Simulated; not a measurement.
# AgF: a single-point run

Wanted: a converged single-point run for AgF, and a check of what comes out. The structure is shown as the input types it.

Method: density functional or hybrid calculation with the settings of its input, plane waves (as first typed).

1 further run of the same task is left out (it didn't finish).

## 1. The starting structure

Symmetry: Fm-3m, No. 225, cubic system. Conventional cell: a = 4.885 Å, b = 4.885 Å, c = 4.885 Å, α = 90.00°, β = 90.00°, γ = 90.00°. Ag (site symmetry m-3m) is surrounded by 6 F at 2.44 Å. F (site symmetry m-3m) is surrounded by 6 Ag at 2.44 Å.

Coordinates:

```
CELL_PARAMETERS angstrom
0.00000 2.44262 2.44262
2.44262 0.00000 2.44262
2.44262 2.44262 0.00000
ATOMIC_POSITIONS crystal
Ag 0.00000 0.00000 0.00000
F 0.50000 0.50000 0.50000
```

## 2. The calculation

Input file input.yaml:

```yaml
crystal:
  lattice:
    - [0.0, 2.4426225265, 2.4426225265]
    - [2.4426225265, 0.0, 2.4426225265]
    - [2.4426225265, 2.4426225265, 0.0]
  atoms:
    - { symbol: Ag, position: [0.0, 0.0, 0.0] }
    - { symbol: F, position: [0.5, 0.5, 0.5] }
kpoints:
  mp_grid: { grid: [2, 4, 6] }
hamiltonian:
  xc: r2scan
scf:
  occupations: { method: fermi_dirac, width: 0.02 }
  n_extra_bands: 4
output:
  forces: true
  stress: true
  eigenvalues: true
```

Run with:

```bash
> dft run input.yaml --threads 4 --pin off --max-ram 3686MiB --backend cpu --events-out ev --progress --plain --runs-dir out
```

Q: Will this input give a usable result? If not, why, and what should change?

This run ends as converged, with warnings (symmetry narrowed by mesh). Its log warns: «crystal.symmetry: narrowed to the stabiliser of the k-point mesh — unitary ops 48 → 4; excluded 44 operations that carry a point of the 2×4×6 mesh (shift [0, 0 ...»

The suspect setting: kpoints.mp_grid.grid is [2, 4, 6]. Unequal divisions along equivalent axes break the crystal's symmetry in the sampling.

Run again and compare: set kpoints.mp_grid.grid to [6, 6, 6].

Of two timed runs behind this (inputs of 2 atoms), the shorter needed 0.83 s of wall time and the longer 1.2 s, on 4 threads (processor not recorded). Among them: r2SCAN single point, 0.83 s. The program was a development build.
